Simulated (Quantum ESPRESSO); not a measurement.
SiO2 under changes of volume

One of the cells (14.956 Å³/atom); the others are scaled copies at fixed shape and fractional positions:

```
Si O
1.0
    -2.47729    2.47729    3.65567
     2.47729   -2.47729    3.65567
     2.47729    2.47729   -3.65567
Si O
2 4
Direct
  0.75000 0.25000 0.50000
  0.00000 0.00000 0.00000
  0.87500 0.02821 0.65321
  0.77821 0.12500 0.15321
  0.97179 0.62500 0.84679
  0.37500 0.22179 0.34679
```

The cell comes from a database or a generator and needn't be the stable form of this composition.

| Property | Result |
| --- | --- |
| Program | Quantum ESPRESSO 7.5 |
| Functional | LDA |
| Potentials or basis | GBRV 1.5 LDA |
| Cutoff | 612 eV |
| Density cutoff | 4898 eV |
| k mesh | 8 × 8 × 8 |
| Occupations | fermi-dirac, width 0.05 eV |
| Spin | no spin polarisation |

| volume (Å³/atom) | energy over the lowest point (meV/atom) | pressure (GPa) | gap on the mesh (eV) |
| --- | --- | --- | --- |
| 14.059 | 24.13 | 10.2 | 6.00 |
| 14.358 | 8.88 | 6.0 | 5.91 |
| 14.657 | ? | ? | ? |
| 14.956 | 0.00 | -1.2 | 5.72 |
| 15.256 | 4.99 | -4.3 | 5.62 |
| 15.555 | 15.48 | -7.1 | 5.51 |
| 15.854 | 30.89 | -9.6 | 5.40 |

What does the run at 14.657 Å³/atom give?

Energy over the lowest point 1.07 meV/atom; pressure 2.2 GPa; gap on the mesh 5.82 eV.

Worked out: A Birch-Murnaghan fit of order 3 (a polynomial in V^(-2/3)) to the other rows has its minimum at 14.86 Å³/atom with B0 = V·E''(V) = 167 GPa and B' = 4.1 at fixed shape and positions, which overstates the stiffness. It gives 1.08 meV/atom at 14.657 Å³/atom, against the run's 1.07, and -dE/dV = 2.3 GPa, against 2.2. A parabola through the other rows of the gap, of slope -4.68 eV per unit of ln V (its deformation potential) there, gives 5.82 eV, against the run's 5.82.

Energies are extrapolated to zero smearing.

A mesh can miss the band edges.

Time and hardware: 7 timed runs behind this (LDA single point; inputs of 6 atoms) took 25 to 28 s of wall time each (median 26 s), on 2 MPI ranks of AMD EPYC 9R45 (Zen 5). Launch command: `OMP_NUM_THREADS=1 mpirun -n 2 pw.x -nk 2 -in pw.in > pw.out`. The hosts were shared with other jobs, which can slow a run.
